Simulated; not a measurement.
V3Se4: which magnetic order is lowest?

```xyz
14
Lattice="6.6235 -1.7315 0.0000 6.6235 1.7315 0.0000 -5.4763 0.0000 11.1341" Properties=species:S:1:pos:R:3 pbc="T T T"
V     0.0000    0.0000    0.0000
V     2.5480    0.0000    1.7091
V     7.9609    0.0000    3.8580
Se    5.7896    0.0000    5.4284
Se    4.7193    0.0000    0.1386
Se    0.2109    0.0000    2.5069
Se   10.2979    0.0000    3.0602
V    -2.7381    0.0000    5.5671
V    -0.1902    0.0000    7.2762
V     5.2228    0.0000    9.4250
Se    3.0515    0.0000   10.9955
Se    1.9812    0.0000    5.7057
Se   -2.5272    0.0000    8.0739
Se    7.5598    0.0000    8.6273
```

Computed with plane-wave PAW DFT: PBE, 420 eV cutoff, 7×7×2 Γ-centred mesh, fermi-dirac occupations of width 0.050 eV. The atoms are fixed and numbered as listed; spin is collinear, without spin-orbit coupling.

The cycle has several fixed points for this cell. Moments (μB):

```json
{"state": "A", "V1": "1.70", "V2": "0.24", "V3": "0.24", "V8": "1.70", "V9": "0.24", "V10": "0.24", "other atoms together": "-0.24", "size of the net moment a cell": "4.99"}
{"state": "B", "V1": "1.66", "V2": "1.13", "V3": "-1.13", "V8": "-1.66", "V9": "-1.13", "V10": "1.13", "other atoms together": "0.00", "size of the net moment a cell": "0.00"}
{"state": "C", "V1": "0.00", "V2": "0.00", "V3": "0.00", "V8": "0.00", "V9": "0.00", "V10": "0.00", "other atoms together": "0.00", "size of the net moment a cell": "0.00"}
{"state": "D", "V1": "1.64", "V2": "1.12", "V3": "-1.12", "V8": "-1.64", "V9": "1.06", "V10": "-1.06", "other atoms together": "0.00", "size of the net moment a cell": "0.00"}
```

Site moments are taken in small spheres that don't touch (radius about 0.4 of the atom's shortest bond), so those of the magnetic atoms read low, and they needn't add up to the net moment. State C was run without spin polarisation.

Question: Rank the states by energy at zero smearing.

Answer: State B (antiparallel, compensated) is lowest; D (antiparallel, compensated) lies 7.9 meV above it, A (parallel moments) lies 20 meV above it, C (without moments) lies 73 meV above it, all counted an atom of the cell.

Question: What does magnetism gain here?

Answer: 73 meV an atom of the cell, or 171 meV for each V atom, against state C, which has none. In a metal like this the level decides whether moments form at all, so this is no ordering energy.

Of 5 runs begun from atoms with typed moments, each in a different pattern, 3 ended in state B: one start isn't enough to call a state the ground state.

The cell is that of a Crystallography Open Database entry, unchanged but doubled along one cell vector so that moments can oppose.

Caveats: only orders that fit this cell and collinear spins were tried, so the true order may need a larger cell or canted moments; atoms and cell are not relaxed, and each state would relax in its own way; semilocal functionals without U often misplace the states of 3d oxides, halides and chalcogenides; a gapless lowest state in a 3d oxide, halide or chalcogenide is often a failure of the level, in order as well as gap; the k mesh is coarse, so differences of a few meV are uncertain where a state is a metal; one start a pattern, so a lower state of the same pattern may exist.
